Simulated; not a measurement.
MgS:

```xyz
4
Lattice="4.0346 0.0000 0.0000 -2.0173 3.4941 0.0000 0.0000 0.0000 6.4323" Properties=species:S:1:pos:R:3 pbc="T T T"
S     2.0173    1.1647    5.6556
S     0.0000    2.3294    2.4394
Mg    0.0000    2.3294    6.4050
Mg    2.0173    1.1647    3.1888
```

The cell comes from a database or a generator and needn't be the stable form of this composition.

Base run:

- Program: an electronic-structure code
- Functional: r2SCAN
- Potentials or basis: all-electron LAPW, scalar-relativistic
- Cutoff: 191 eV (chosen from the basis error)
- Basis error allowed: 0.002 eV/atom
- k mesh: 8 × 8 × 4
- Occupations: fermi-dirac, width 0.05 eV
- Spin: no spin polarisation

Its results: band gap on the k mesh 4.12 eV, direct; pressure 0.0 GPa; largest force 0.055 eV/Å.

After a change of settings the same cell gave: band gap on the k mesh 3.27 eV, direct; pressure -0.3 GPa; largest force 0.045 eV/Å. Which change was it?
A. functional from r2SCAN to PBEsol
B. functional from r2SCAN to LDA
C. functional from r2SCAN to PBE

A.

r2SCAN gives the wider gap, since meta-GGAs in the generalised Kohn-Sham scheme recover part of the derivative discontinuity.

Wall-clock times with 4 atoms in the input: PBEsol band structure, 11 s; LDA band structure, 11 s; PBE band structure, 12 s; r2SCAN band structure, 14 s. They ran on 2 threads of Intel Xeon at 2.7 GHz. This isn't a like-for-like benchmark. The hosts were shared, and the program was a development build.
